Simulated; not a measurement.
CaBi₂O₄ — ²⁰⁹Bi nuclear quadrupole resonance

Cell: a computed structure from the Materials Project (it need not be an observed phase).

```cif
data_CaBi2O4
_symmetry_space_group_name_H-M 'R3m:H'
_symmetry_Int_Tables_number 160
_cell_length_a 7.0469
_cell_length_b 7.0469
_cell_length_c 17.2922
_cell_angle_alpha 90.000
_cell_angle_beta 90.000
_cell_angle_gamma 120.000
loop_
_atom_site_label
_atom_site_type_symbol
_atom_site_symmetry_multiplicity
_atom_site_Wyckoff_symbol
_atom_site_fract_x
_atom_site_fract_y
_atom_site_fract_z
Ca1 Ca 3 a 0.0000 0.0000 0.0021
Ca2 Ca 3 a 0.0000 0.0000 0.6253
Bi3 Bi 3 a 0.0000 0.0000 0.2477
Bi4 Bi 9 b 0.1692 0.8308 0.4567
O7 O 9 b 0.3138 0.1569 0.5403
O10 O 3 a 0.0000 0.0000 0.3789
O11 O 3 a 0.0000 0.0000 0.8663
O12 O 9 b 0.1529 0.8471 0.7129
```

One atom of each set is listed; the run and its k-mesh use a cell of 14 atoms with edges of 7.06, 7.06, 7.06 Å.

Computed with an electronic-structure code: DFT, PBE, plane waves and PAW, scalar-relativistic, 420 eV cutoff, Γ-centred 4×4×4 k-points, Fermi–Dirac smearing 0.02 eV.

²⁰⁹Bi: I = 9/2, Q = -516.0 mb (year-2017 value). Static lattice, zero field.

(1) Predict the zero-field ²⁰⁹Bi lines of each site.

## Answers

(1) For I = 9/2 and η = 0 the lines are |C_Q|/24 times 1, 2, 3 and 4; η shifts the lowest up most. At large η the states mix, and weaker lines appear at sums of the main ones; lines under 5 % of the strongest are left out.

```
site  atoms  V_zz (10²¹ V/m²)  C_Q (MHz)     η        line frequencies (MHz)
 Bi3      1              8.83       -110  0.00        4.59, 9.18, 13.8, 18.4
 Bi4      3             13.41       -167  0.92  16.4, 17.7, 24.0, 25.9, 34.1
```

An axis of threefold or higher order runs through Bi3, so V_zz lies along it and η is zero.

Spin–orbit coupling is left out, which by the program's warning shifts gradients at and beside heavy atoms such as Bi by some per cent, and by up to a factor of two. Newer work puts Q(²⁰⁹Bi) near −420 mb, which would lower these couplings by about a fifth.

Cost: the run behind this (14 atoms in its input) took 32 s of wall time on one thread of Intel Xeon Platinum 8375C (Ice Lake). Launch command: `dft run input.yaml --threads 1 --pin off --max-ram 2560MiB --backend cpu --events-out ev --progress --plain --runs-dir out`. The host was shared with other jobs. The program was a development build.
